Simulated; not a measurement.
# What is wrong with this input? (FePt3)

Intended: FePt3, PBE, plane waves and PAW. The input:

```yaml
crystal:
  lattice:
    - [3.864, 0.0, 0.0]
    - [0.0, 3.864, 0.0]
    - [0.0, 0.0, 3.864]
  atoms:
    - { symbol: Fe, position: [0.0, 0.0, 0.0], spin: 3.6 }
    - { symbol: Pt, position: [0.0, 0.5, 0.5], spin: 0.42 }
    - { symbol: Pt, position: [0.5, 0.0, 0.5], spin: 0.42 }
    - { symbol: Pt, position: [0.5, 0.5, 0.0], spin: 0.42 }
basis:
  ecutwfc: 420
kpoints:
  mp_grid: { grid: [1, 1, 1] }
hamiltonian:
  xc: pbe
scf:
  occupations: { method: gaussian, width: 0.1 }
output:
  forces: true
  stress: true
  eigenvalues: true
  populations: true
magnetization:
  spin_polarized: true
```

Command:

```bash
dft run input.yaml --threads 1 --pin off --max-ram 2560MiB --backend cpu --events-out ev --progress --plain --runs-dir out
```

Output, shortened (HF is the Harris–Foulkes energy, dr2 the density residual in eV):

```text
Bands: 45, of which v1, the nominal top of the filled ones, is band 35 counted from 1 (34 counted from 0)
Symmetry: 48 space group operations
Space group: Pm-3m (ITA 221), of the structure as read, at distance tolerance 3.9e-5 Å
k-points: 1
Initial density: superposition of atomic densities
Starting moments: Σ|m| = 4.86 μB on 4 of 4 sites
SCF iter   1: HF=-42034.780543 eV  Δρ=1.01e-1 (↑6.63e-2 ↓1.01e-1) dr2=3.16e0  dr2_m=3.27e0  M=10.000 μB ∫|m|=10.001 μB
spin=Collinear: Resta preconditioning applied to the charge; magnetization (m = ρ↑ − ρ↓) channel mixes plain (no charge-response kernel on spin).
SCF iter   2: HF=-42034.704304 eV  Δρ=6.07e-2 (↑4.58e-2 ↓6.07e-2) dr2=1.29e0  dr2_m=1.32e0  M=10.000 μB ∫|m|=10.001 μB
SCF iter   3: HF=-42035.246541 eV  Δρ=9.74e-3 (↑9.48e-3 ↓9.74e-3) dr2=7.71e-2  dr2_m=2.70e-2  M=10.000 μB ∫|m|=10.003 μB
SCF iter   4: HF=-42035.262256 eV  Δρ=9.41e-3 (↑2.58e-3 ↓9.41e-3) dr2=9.10e-2  dr2_m=1.01e-2  M=10.000 μB ∫|m|=10.003 μB
   ...
SCF iter  16: HF=-42035.257944 eV  Δρ=6.30e-6 (↑2.09e-6 ↓6.30e-6) dr2=2.59e-8  dr2_m=6.32e-9  M=10.000 μB ∫|m|=10.004 μB
SCF iter  17: HF=-42035.257944 eV  Δρ=7.49e-6 (↑1.21e-6 ↓7.49e-6) dr2=3.96e-8  dr2_m=6.75e-9  M=10.000 μB ∫|m|=10.004 μB
SCF iter  18: F=-42035.257944 eV  HF=-42035.257944 eV  Δρ=8.32e-7 (↑4.99e-7 ↓8.32e-7) dr2=6.43e-10  dr2_m=5.08e-11  M=10.000 μB ∫|m|=10.004 μB
SCF 1 converged in 18 iterations: F = -42035.257944 eV  dr2 = 6.43e-10
SCF converged after 18 iterations
Magnetization: 10.0000 μB (40.0000 up, 30.0000 down)
Absolute magnetization: 10.0035 μB (∫|ρ↑−ρ↓|, with the PAW one-centre terms)
Per-site moments (μB) at R_I (Å): [(4.0187, 1.1270), (1.4212, 1.1270), (1.4212, 1.1270), (1.4212, 1.1270)]
Free energy (F): -42035.257944 eV
E sigma→0 (E₀):  -42035.208982 eV
Entropy (-TS):   -0.097924 eV (-24.481 meV/atom)
Fermi energy:    23.977900 eV
--- Forces (eV/Å), atoms counted from 1 ---
  atom   1  Fe    -0.00000000     0.00000000     0.00000000
  atom   2  Pt     0.00000000     0.00000000     0.00000000
  atom   3  Pt     0.00000000    -0.00000000     0.00000000
  atom   4  Pt     0.00000000     0.00000000     0.00000000
--- Stress (GPa, compression-positive) ---
       77.358355       0.000000       0.000000
        0.000000      77.358355       0.000000
        0.000000       0.000000      77.358355
  P = ⅓ Tr σ = 77.3584 GPa (773.584 kbar)
```

Task: The run finished without an error. What is wrong all the same?

Result: The fault is one k-point for a metal. One point can't sample a Fermi surface. The cure is a converged mesh.

Fix (which also takes the starting moments of the reference run):

```diff
 crystal:
   atoms:
-    - { symbol: Fe, position: [0.0, 0.0, 0.0], spin: 3.6 }
-    - { symbol: Pt, position: [0.0, 0.5, 0.5], spin: 0.42 }
-    - { symbol: Pt, position: [0.5, 0.0, 0.5], spin: 0.42 }
-    - { symbol: Pt, position: [0.5, 0.5, 0.0], spin: 0.42 }
+    - { symbol: Fe, position: [0.0, 0.0, 0.0], spin: 3.64 }
+    - { symbol: Pt, position: [0.0, 0.5, 0.5], spin: 0.47 }
+    - { symbol: Pt, position: [0.5, 0.0, 0.5], spin: 0.47 }
+    - { symbol: Pt, position: [0.5, 0.5, 0.0], spin: 0.47 }
 kpoints:
-  mp_grid: { grid: [1, 1, 1] }
+  mp_grid: { grid: [12, 12, 12] }
```

The mended run converges, with a pressure of 9.20 GPa, no gap, site moments (μB) Fe +3.27, Pt +0.38 (×3). The faulty run's energy lay 3.76 eV per atom higher. The faulty run also carried warnings: stability check not made.

The mended run took 36 s on 1 thread of Intel(R) Xeon(R) Processor @ 2.70GHz, with other jobs on the host, peak memory 0.61 GiB.